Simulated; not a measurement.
AgI: the effect of functional

Crystal: AgI.

```
I Ag
1.0
     0.00000    3.23650    3.23650
     3.23650    0.00000    3.23650
     3.23650    3.23650    0.00000
I Ag
1 1
Direct
  0.75000 0.75000 0.75000
  0.00000 0.00000 0.00000
```

Measurements of this composition are mostly on another form, of space group No. 229.

Alike in all runs:

* Program: an electronic-structure code
* Task: single point
* Potentials or basis: all-electron PAW datasets made for the crystal
* k mesh: 6 × 6 × 6
* Occupations: fermi-dirac, width 0.05 eV
* Spin: no spin polarisation

```tsv
functional	cutoff	gap on the mesh (eV)	pressure (GPa)
PBEsol	240 eV (chosen from the basis error)	?	?
HSE06	290 eV (chosen from the basis error)	2.49	2.1
PBE0	290 eV (chosen from the basis error)	3.15	2.0
```

Question: What does the run with functional PBEsol give?

Answer: gap on the mesh 1.20 eV; pressure -0.3 GPa.

Caveats: spin-orbit coupling is left out, which moves the levels of the heavy elements.

The runs don't all hold the same shells in valence.

Run times: 3 timed runs behind this (inputs of 2 atoms) took 14 s to 14 min of wall time each, on 1 to 2 threads of AMD EPYC (Zen 3) or Intel Xeon at 2.7 GHz. The hosts were shared, and the program was a development build.
